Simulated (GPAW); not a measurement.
# GaP (P6_3mc) in GPAW: notebook

One crystal, GaP, is run at these levels: rSCAN, vdW-DF2, optPBE-vdW, vdW-DF; tasks: band structure.

Everything below comes from runs of GPAW 26.7.0. Logs are shortened: lines on timing, memory, paths and dates and some standing lists are left out, and cuts for length are marked. The log counts tension as positive stress, the text compression.

## 1. The crystal as given

The structure is hexagonal, space group P6_3mc (No. 186). The conventional cell has a = 3.842 Å, b = 3.842 Å, c = 6.333 Å, α = 90.00°, β = 90.00°, γ = 120.00°. Ga (site symmetry 3m) has 4 P at 2.36 to 2.37 Å as nearest neighbours. P (site symmetry 3m) has 4 Ga at 2.36 to 2.37 Å as nearest neighbours.

Measurements of this composition are mostly on another form, of space group No. 216.

## 2. Band structure, rSCAN, spin-orbit coupling, no magnetisation

Contents of run.py:

```python
import numpy as np
from ase.dft.bandgap import bandgap
from ase.io import write
from ase.spacegroup import crystal
from ase.units import GPa
from gpaw import GPAW, PW
from gpaw.spinorbit import soc_eigenstates

# Ga 2b
# P 2b
atoms = crystal(['Ga', 'P'],
                basis=[[0.3333333333, 0.6666666667, 0.00005449],
                       [0.3333333333, 0.6666666667, 0.37394551]],
                spacegroup=186, setting=1,  # P6_3mc
                cellpar=[3.84171888, 3.84171888, 6.33293273, 90.0, 90.0, 120.0],
                primitive_cell=True)

calc = GPAW(mode=PW(600),
            xc='MGGA_X_RSCAN+MGGA_C_RSCAN',
            kpts={'size': (6, 6, 3), 'gamma': True},
            occupations={'name': 'fermi-dirac', 'width': 0.05},
            nbands=18,
            convergence={'density': 1e-05, 'energy': 1e-05},
            maxiter=150,
            txt='gpaw.txt')
atoms.calc = calc
energy = atoms.get_potential_energy()
forces = atoms.get_forces()
stress = atoms.get_stress()
calc.write('gs.gpw')
write('result.traj', atoms)
print(f'Energy: {energy:.6f} eV')
print('Forces (eV/A):')
print(forces.round(4))
print('Stress (GPa):', (stress / GPa).round(3))
print('Fermi level:', round(calc.get_fermi_level(), 4), 'eV')
print(f'Gap: {bandgap(calc)[0]:.4f} eV, direct: {bandgap(calc, direct=True)[0]:.4f} eV')

path = atoms.cell.bandpath('GMKGALHA,LM,KH', npoints=100, eps=1e-4)
bs_calc = calc.fixed_density(kpts=path, symmetry='off', nbands=33,
                             convergence={'bands': 'CBM+6.0', 'eigenstates': 1e-6}, txt='bands.txt')
bs = bs_calc.band_structure()
bs.write('bs.json')
print(f'Gap on the path: {bandgap(bs_calc)[0]:.4f} eV')

soc = soc_eigenstates(bs_calc, theta=90, phi=0, ignore_xc_potential=True)
np.savetxt('soc_bands.dat', soc.eigenvalues(), fmt='%.4f')
mesh = soc_eigenstates('gs.gpw', theta=90, phi=0, ignore_xc_potential=True)
np.savetxt('soc_mesh.dat', mesh.eigenvalues(), fmt='%.4f')
print('Fermi level with spin-orbit coupling:', round(mesh.fermi_level, 4), 'eV')
```

Potentials or basis: GPAW PAW data sets (gpaw-data 1.2.1), pw.

Launch:

```
> OMP_NUM_THREADS=1 python run.py
```

gpaw.txt:

```text
__  _  _
 | _ |_)|_||  |
 |__||  | ||/\| - 26.7.0

Input parameters:
  mode=PW(ecut=600.0),
  convergence={'density': 1e-05, 'energy': 1e-05},
  kpts=MonkhorstPack(size=(6, 6, 3), gamma=True),
  maxiter=150,
  nbands=18,
  occupations=Occupations(name='fermi-dirac', width=0.05),
  xc=XC(name='MGGA_X_RSCAN+MGGA_C_RSCAN')

Diagonalizing LCAO Hamiltonian
Converting LCAO to pw mode

            P

            Ga
        P

        Ga

Atoms  # Å, Bohr magnetons
|   | symbol |         x |        y |        z |    initial magnetic moments |
|---|--------|-----------|----------|----------|-----------------------------|
| 0 |     Ga | -0.000000 | 2.218017 | 0.000345 | ( 0.0000,  0.0000,  0.0000) |
| 1 |     Ga |  1.920859 | 1.109009 | 3.166811 | ( 0.0000,  0.0000,  0.0000) |
| 2 |      P | -0.000000 | 2.218017 | 2.368172 | ( 0.0000,  0.0000,  0.0000) |
| 3 |      P |  1.920859 | 1.109009 | 5.534638 | ( 0.0000,  0.0000,  0.0000) |

Unit cell  # Å
| periodic |         x |        y |        z |  lengths |     angles |
|----------|-----------|----------|----------|----------|------------|
|      yes |  3.841719 | 0.000000 | 0.000000 | 3.841719 |  90.000000 |
|      yes | -1.920859 | 3.327026 | 0.000000 | 3.841719 |  90.000000 |
|      yes |  0.000000 | 0.000000 | 6.332933 | 6.332933 | 120.000000 |

Number of symmetries: 6
Symmetry operations  # r_c * U_cc + t_c -> r_c
|   | kind |            matrix            |
|---|------|------------------------------|
| 0 |  σ   |  1, 1, 0,  0,-1, 0,  0, 0, 1 |
| 1 |  E   |  1, 0, 0,  0, 1, 0,  0, 0, 1 |
| 2 |  C3  |  0, 1, 0, -1,-1, 0,  0, 0, 1 |
| 3 |  σ   |  0,-1, 0, -1, 0, 0,  0, 0, 1 |
| 4 |  σ   | -1, 0, 0,  1, 1, 0,  0, 0, 1 |
| 5 |  C3  | -1,-1, 0,  1, 0, 0,  0, 0, 1 |

BZ-sampling:
  Number of BZ points: 108
  Number of IBZ points: 17

  Monkhorst-Pack size: [6, 6, 3]
  Monkhorst-Pack shift: [0.08333333333333333, 0.08333333333333333, 0.0]

K-points  # in reciprocal-cell coordinates
|     |                                coordinates |     weight |
|-----|--------------------------------------------|------------|
|   0 | (  0.00000000,   0.00000000,   0.00000000) | 0.00925926 |
|   1 | (  0.00000000,   0.00000000,   0.33333333) | 0.01851852 |
|   2 | (  0.16666667,   0.00000000,  -0.33333333) | 0.05555556 |
|   3 | (  0.16666667,   0.00000000,   0.00000000) | 0.05555556 |
|   4 | (  0.16666667,   0.00000000,   0.33333333) | 0.05555556 |
|   5 | (  0.33333333,  -0.16666667,   0.00000000) | 0.05555556 |
|   6 | (  0.33333333,  -0.16666667,   0.33333333) | 0.11111111 |
|   7 | (  0.33333333,   0.00000000,  -0.33333333) | 0.05555556 |
|   8 | (  0.33333333,   0.00000000,   0.00000000) | 0.05555556 |
|   9 | (  0.33333333,   0.00000000,   0.33333333) | 0.05555556 |
| ... |                                            |            |
|  16 | (  0.50000000,   0.50000000,   0.33333333) | 0.05555556 |

Plane wave coefficients: 2743
Cutoff: 600.0 eV

Spin-components: 1 (collinear spins)
Bands:           18
Projectors:      20
Spin-degeneracy: 2
Datatype:        complex128

Parallelization:
  kpt:    1
  domain: 1
  band:   1

Density:
  Valence electrons: 16.0
  Components: 1
  Grid points: [24 24 36]
  Charge: 0.0  # |e|

Potential:
  Grid points: [24 24 36]

species:
  Ga:
    name:    Gallium
    Z:       31.0
    valence: 3
    core:    28
    charge:  0.0  # [|e|]
    compensation charges:
      type: gauss
      rc: 0.37  # [Å]
      lmax: 2
    cutoffs:
      filter: 2.06  # [Å]
      core: 4.17  # [Å]
    projectors
    | kind |    occ | energy [eV] | rcut [Å] |
    |------|--------|-------------|----------|
    |   4s |  2.000 |      -8.945 |    1.164 |
    |   4p |  1.000 |      -2.580 |    1.164 |
    |    s |        |      18.266 |    1.164 |
    |    p |        |      24.631 |    1.164 |
    |    d |        |       0.000 |    1.164 |

    Using partial waves for Ga as LCAO basis

  P:
    name:    Phosphorus
    Z:       15.0
    valence: 5
    core:    10
    charge:  0.0  # [|e|]
    compensation charges:
      type: gauss
      rc: 0.30  # [Å]
      lmax: 2
    cutoffs:
      filter: 1.69  # [Å]
      core: 1.81  # [Å]
    projectors
    | kind |    occ | energy [eV] | rcut [Å] |
    |------|--------|-------------|----------|
    |   3s |  2.000 |     -13.968 |    0.953 |
    |   3p |  3.000 |      -5.506 |    0.953 |
    |    s |        |      13.244 |    0.953 |
    |    p |        |      21.705 |    0.953 |
    |    d |        |       0.000 |    0.953 |

    Using partial waves for P as LCAO basis

Reference energy: -124375.170375  # eV

eigensolver:
  PPCG
  Converge bands: occupied
  niter=2

density mixing:
  MSR1-Mixer
  Pratt-step length: 0.05
  Maximum mixing coefficient: 0.75
  Old densities: 10
  SVD Regularization: 0.005
  Good broyden scale: 1.0
  Trust region scale: 1.0
  Backstep threshold: 4.0
  History deletion threshold: 6.0
  Fourier metric: weight=20.0, sigma=0.015

occupation numbers:
  Fermi-Dirac:
    width: 0.0500  # eV

poisson solver:
  ecut: 4800.0  # eV

xc functional:
  name: MGGA_X_RSCAN+MGGA_C_RSCAN with 2 nearest neighbor stencil

convergence criteria:
- Maximum integral of absolute [dens]ity change: 1e-05 electrons / valence electron
- Maximum [total energy] change in last 3 cyles: 1e-05 eV / valence electron
- Maximum integral of absolute [eigenst]ate change: 4e-08 eV^2 / valence electron
maximum number of iterations: 150

SCF iterations
|iter     | |      energy | eigst |  dens |
|---------|-|-------------|-------|-------|
|iter:   1| |  -64.570673 | -0.27 |       |
|iter:   2| |  -61.170135 | -1.50 | -0.87 |
|iter:   3| |-8502429.607832 | +6.16 | -0.87 |
|iter:   4| |  -50.653577 | +1.98 | +2.56 |
|iter:   5| |  -61.034550 | +0.62 | -0.52 |
|iter:   6| |  -61.129143 | -1.28 | -1.54 |
|iter:   7| |  -61.132394 | -3.00 | -2.13 |
|iter:   8| |  -61.132011 | -4.06 | -2.26 |
|iter:   9| |  -61.132019 | -5.58 | -3.36 |
|iter:  10| |  -61.132018c| -6.90 | -3.52 |
|iter:  11| |  -61.132017c| -7.79c| -3.91 |
|iter:  12| |  -61.132017c| -8.21c| -4.19 |
|iter:  13| |  -61.132017c| -8.55c| -4.74 |
|iter:  14| |  -61.132017c| -9.13c| -5.07c|

Converged in 14 steps
Energy contributions relative to reference atoms: (reference = -124375.170375)

Energy contributions:
  Kinetic:          42.593300
  Coulomb:         -36.528410
  Zero:             -0.062948
  External:          0.000000
  Xc:              -67.133959
  Entropy:          -0.000000
  Spinorbit:         0.000000
  ----------------------------
  Free energy:     -61.132017
  Extrapolated:    -61.132017

dipole moment: (-0.000027, -0.000047, -12.683414)  # |e|*Ang

Fermi level: 5.676
Eigenvalues  # (at kpt = [0.000, 0.000, 0.000])
| band index |      eig [eV] | occ [0-2] |
|------------|---------------|-----------|
|          0 |        -8.280 |     2.000 |
|          1 |        -6.298 |     2.000 |
|          2 |        -2.113 |     2.000 |
|          3 |         3.521 |     2.000 |
|          4 |         3.521 |     2.000 |
|          5 |         4.619 |     2.000 |
[... 8 lines left out ...]
|         14 |        10.725 |     0.000 |
|         15 |        13.130 |     0.000 |
|        ... |               |           |
|         17 |        13.783 |     0.000 |

Gap: 1.767 eV
Transition (v -> c):
  (s=0, k=0, n=7, [0.00, 0.00, 0.00]) -> (s=0, k=0, n=8, [0.00, 0.00, 0.00])
No difference between direct/indirect transitions

Forces  # eV/Ang
|        x |       y |        z |
|----------|---------|----------|
|  0.00000 | 0.00000 |  0.01131 |  # Ga   0
| -0.00000 | 0.00000 |  0.01132 |  # Ga   1
|  0.00000 | 0.00000 | -0.01125 |  # P    2
| -0.00000 | 0.00000 | -0.01122 |  # P    3

Stress tensor  # eV/Ang^3
|         x |         y |         z |
|-----------|-----------|-----------|
| -0.009231 |  0.000000 | -0.000000 |
|  0.000000 | -0.009231 |  0.000000 |
| -0.000000 |  0.000000 | -0.009012 |

# Writing to gs.gpw (mode='')
```

Run time: 5 min. Hardware: 1 thread of Arm Neoverse V1, shared host; peak memory 0.5 GiB.

What came out:

```
Free energy             : -61.1320 eV
Pressure                : 1.5 GPa
Largest force           : 0.011 eV/Å
Band gap on the k mesh  : 1.74 eV, direct
Band gap along the path : 1.74 eV, direct
```

Forces in eV/Å, atoms in the order of the input:
```
Ga   0.000  0.000  0.011
Ga   0.000  0.000  0.011
P    0.000  0.000 -0.011
P    0.000  0.000 -0.011
```

Levels at the corners of the path, in eV from the valence-band top:
```tsv
point	band 13	band 14	band 15	band 16	band 17	band 18	band 19	band 20
Γ	-0.05	-0.05	0.00	0.00	1.74	1.74	2.37	2.37
M	-2.56	-2.56	-1.28	-1.28	1.78	1.78	3.26	3.26
K	-3.24	-3.23	-3.00	-3.00	2.43	2.43	5.39	5.43
Γ	-0.05	-0.05	0.00	0.00	1.74	1.74	2.37	2.37
A	-0.72	-0.72	-0.72	-0.72	2.54	2.54	2.54	2.54
L	-2.20	-2.20	-2.20	-2.20	1.98	1.98	1.98	1.98
H	-1.84	-1.84	-1.83	-1.83	2.81	2.81	2.83	2.83
A	-0.72	-0.72	-0.72	-0.72	2.54	2.54	2.54	2.54
L	-2.20	-2.20	-2.20	-2.20	1.98	1.98	1.98	1.98
M	-2.56	-2.56	-1.28	-1.28	1.78	1.78	3.26	3.26
K	-3.24	-3.23	-3.00	-3.00	2.43	2.43	5.39	5.43
H	-1.84	-1.84	-1.83	-1.83	2.81	2.81	2.83	2.83
```

Caveat: spin-orbit coupling was added after a scalar SCF, so levels and gaps hold it while energy, forces, pressure and moments don't; this program's spin-orbit splittings come out too wide for heavy elements; the PAW data sets were made with another functional, which shifts forces and pressure a little.

## 3. Band structure, vdW-DF2, spin-orbit coupling, no magnetisation

Contents of run.py:

```python
import numpy as np
from ase.dft.bandgap import bandgap
from ase.io import read, write
from gpaw import GPAW, PW
from gpaw.spinorbit import soc_eigenstates

atoms = read('GaP.xyz')

calc = GPAW(mode=PW(600),
            xc={'name': 'vdW-DF2', 'backend': 'libvdwxc'},
            kpts={'size': (6, 6, 3), 'gamma': True},
            occupations={'name': 'fermi-dirac', 'width': 0.05},
            nbands=18,
            convergence={'density': 1e-05, 'energy': 1e-05},
            maxiter=150,
            txt='gpaw.txt')
atoms.calc = calc
energy = atoms.get_potential_energy()
forces = atoms.get_forces()
calc.write('gs.gpw')
write('result.traj', atoms)
print(f'Energy: {energy:.6f} eV')
print('Forces (eV/A):')
print(forces.round(4))
print('Fermi level:', round(calc.get_fermi_level(), 4), 'eV')
print(f'Gap: {bandgap(calc)[0]:.4f} eV, direct: {bandgap(calc, direct=True)[0]:.4f} eV')

path = atoms.cell.bandpath('GMKGALHA,LM,KH', npoints=60, eps=1e-4)
bs_calc = calc.fixed_density(kpts=path, symmetry='off', nbands=33,
                             convergence={'bands': 'CBM+6.0', 'eigenstates': 1e-6}, txt='bands.txt')
bs = bs_calc.band_structure()
bs.write('bs.json')
print(f'Gap on the path: {bandgap(bs_calc)[0]:.4f} eV')

soc = soc_eigenstates(bs_calc, theta=0, phi=0)
np.savetxt('soc_bands.dat', soc.eigenvalues(), fmt='%.4f')
mesh = soc_eigenstates('gs.gpw', theta=0, phi=0)
np.savetxt('soc_mesh.dat', mesh.eigenvalues(), fmt='%.4f')
print('Fermi level with spin-orbit coupling:', round(mesh.fermi_level, 4), 'eV')
```

Contents of GaP.xyz:

```xyz
4
Lattice="3.8417188846 0.0000000000 0.0000000000 -1.9208594423 3.3270261483 0.0000000000 0.0000000000 0.0000000000 6.3329327300" Properties=species:S:1:pos:R:3 pbc="T T T"
Ga    -0.0000000002      2.2180174323      0.0003450815
Ga     1.9208594425      1.1090087160      3.1668114465
P     -0.0000000002      2.2180174323      2.3681717595
P      1.9208594425      1.1090087160      5.5346381245
```

Potentials or basis: GPAW PAW data sets (gpaw-data 1.2.1), pw.

Launch:

```
> OMP_NUM_THREADS=1 python run.py
```

Wall time 65 s (1 thread of Arm Neoverse V1, shared host); peak memory 0.38 GiB.

It converged, with:

| Quantity | Value |
| --- | --- |
| Free energy | -202.7278 eV |
| Largest force | 0.039 eV/Å |
| Band gap on the k mesh | 1.43 eV, direct |
| Band gap along the path | 1.43 eV, direct |

Forces on the atoms (eV/Å):
```
Ga   0.000  0.000  0.039
Ga   0.000  0.000  0.039
P    0.000  0.000 -0.039
P    0.000  0.000 -0.039
```

Levels at the corners of the path, in eV from the valence-band top:
```csv
point,band 14,band 15,band 16,band 17,band 18,band 19
Γ,-0.05,0.00,0.00,1.43,1.43,1.76
M,-2.41,-1.20,-1.20,1.64,1.64,2.92
K,-3.03,-2.81,-2.81,2.35,2.35,4.92
Γ,-0.05,0.00,0.00,1.43,1.43,1.76
A,-0.67,-0.67,-0.67,2.19,2.19,2.19
L,-2.06,-2.06,-2.06,1.74,1.74,1.74
H,-1.73,-1.71,-1.71,2.58,2.58,2.60
A,-0.67,-0.67,-0.67,2.19,2.19,2.19
L,-2.06,-2.06,-2.06,1.74,1.74,1.74
M,-2.41,-1.20,-1.20,1.64,1.64,2.92
K,-3.03,-2.81,-2.81,2.35,2.35,4.92
H,-1.73,-1.71,-1.71,2.58,2.58,2.60
```

Caveat: spin-orbit coupling was added after a scalar SCF, so levels and gaps hold it while energy, forces, pressure and moments don't; this program's spin-orbit splittings come out too wide for heavy elements; the PAW data sets were made with another functional, which shifts forces and pressure a little.

## 4. Band structure, optPBE-vdW, spin-orbit coupling, no magnetisation

Edit run.py of step 3 so:

```diff
@@ -6,6 +6,6 @@
 
-atoms = read('GaP.xyz')
+atoms = read('GaP.cif')
 
 calc = GPAW(mode=PW(600),
-            xc={'name': 'vdW-DF2', 'backend': 'libvdwxc'},
+            xc={'name': 'optPBE-vdW', 'backend': 'libvdwxc'},
             kpts={'size': (6, 6, 3), 'gamma': True},
@@ -27,3 +27,3 @@
 
-path = atoms.cell.bandpath('GMKGALHA,LM,KH', npoints=60, eps=1e-4)
+path = atoms.cell.bandpath('GMKGALHA,LM,KH', npoints=80, eps=1e-4)
 bs_calc = calc.fixed_density(kpts=path, symmetry='off', nbands=33,
@@ -34,5 +34,5 @@
 
-soc = soc_eigenstates(bs_calc, theta=0, phi=0)
+soc = soc_eigenstates(bs_calc, theta=54.7, phi=45)
 np.savetxt('soc_bands.dat', soc.eigenvalues(), fmt='%.4f')
-mesh = soc_eigenstates('gs.gpw', theta=0, phi=0)
+mesh = soc_eigenstates('gs.gpw', theta=54.7, phi=45)
 np.savetxt('soc_mesh.dat', mesh.eigenvalues(), fmt='%.4f')
```

Contents of GaP.cif:

```cif
data_GaP
_cell_length_a 3.84171888
_cell_length_b 3.84171888
_cell_length_c 6.33293273
_cell_angle_alpha 90.00000000
_cell_angle_beta 90.00000000
_cell_angle_gamma 120.00000000
_space_group_name_H-M_alt 'P1'
_space_group_name_Hall 'P 1'
_space_group_IT_number 1
loop_
_space_group_symop_operation_xyz
'x,y,z'
loop_
_atom_site_label
_atom_site_type_symbol
_atom_site_symmetry_multiplicity
_atom_site_Wyckoff_symbol
_atom_site_fract_x
_atom_site_fract_y
_atom_site_fract_z
_atom_site_occupancy
Ga1 Ga 1 a 0.3333333333 0.6666666667 0.0000544900 1
Ga2 Ga 1 a 0.6666666667 0.3333333333 0.5000544900 1
P1 P 1 a 0.3333333333 0.6666666667 0.3739455100 1
P2 P 1 a 0.6666666667 0.3333333333 0.8739455100 1
```

Launch:

```
> OMP_NUM_THREADS=1 python run.py
```

Run time: 81 s. Hardware: 1 thread of Arm Neoverse V1, shared host; peak memory 0.42 GiB.

Results (log left out):

```yaml
Free_energy: -64.9652 eV
Largest_force: 0.029 eV/Å
Band_gap_on_the_k_mesh: 1.44 eV, direct
Band_gap_along_the_path: 1.44 eV, direct
```

Forces in eV/Å, atoms in the order of the input:
```
Ga   0.000  0.000  0.029
Ga   0.000  0.000  0.029
P    0.000  0.000 -0.029
P    0.000  0.000 -0.029
```

Levels at the corners of the path, in eV from the valence-band top:
```
point  band 13  band 14  band 15  band 16  band 17  band 18  band 19  band 20
    Γ    -0.05    -0.05     0.00     0.00     1.44     1.44     1.91     1.91
    M    -2.47    -2.47    -1.22    -1.22     1.58     1.58     2.93     2.93
    K    -3.11    -3.10    -2.87    -2.87     2.25     2.25     4.97     5.02
    Γ    -0.05    -0.05     0.00     0.00     1.44     1.44     1.91     1.91
    A    -0.69    -0.69    -0.69    -0.69     2.21     2.21     2.21     2.21
    L    -2.10    -2.10    -2.10    -2.10     1.73     1.73     1.73     1.73
    H    -1.75    -1.75    -1.74    -1.74     2.53     2.53     2.55     2.55
    A    -0.69    -0.69    -0.69    -0.69     2.21     2.21     2.21     2.21
    L    -2.10    -2.10    -2.10    -2.10     1.73     1.73     1.73     1.73
    M    -2.47    -2.47    -1.22    -1.22     1.58     1.58     2.93     2.93
    K    -3.11    -3.10    -2.87    -2.87     2.25     2.25     4.97     5.02
    H    -1.75    -1.75    -1.74    -1.74     2.53     2.53     2.55     2.55
```

Caveat: spin-orbit coupling was added after a scalar SCF, so levels and gaps hold it while energy, forces, pressure and moments don't; this program's spin-orbit splittings come out too wide for heavy elements; the PAW data sets were made with another functional, which shifts forces and pressure a little.

[end of part 1 of 2]
